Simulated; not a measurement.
Crystal: AlAs.

```
As Al
1.0
     0.00000    2.83040    2.83040
     2.83040    0.00000    2.83040
     2.83040    2.83040    0.00000
As Al
1 1
Direct
  0.75000 0.75000 0.75000
  0.00000 0.00000 0.00000
```

| Property | Result |
| --- | --- |
| Program | unnamed code |
| Task | phonons |
| Functional | PBE |
| Potentials or basis | built-in PAW |
| Cutoff | 420 eV (not typed: the program's choice for these potentials) |
| k mesh | 6 × 6 × 6 |
| Occupations | fixed |
| Spin | no spin polarisation |
| q mesh | 2 × 2 × 2 |
| Path | [["G", "X", "W", "K", "G", "L", "U", "W", "L", "K"], ["U", "X"]] |
| Points for each segment of the path | 8 |

Is this structure dynamically stable at this level, and how far does the spectrum reach?

Yes, as far as this q mesh shows: no mode on the path is imaginary. The highest frequency is 396 cm⁻¹.

A q mesh this small can miss soft modes between its points.

Caveat: the q mesh is small, so phonon branches between its points and thermal values are rough.

Timing: the PBE phonon run behind this needed 93 s (wall time) on 2 threads of Intel Xeon at 2.5 GHz (Skylake/Cascade Lake), with a peak memory of 0.52 GiB. The host was shared with other jobs. The program was a development build.
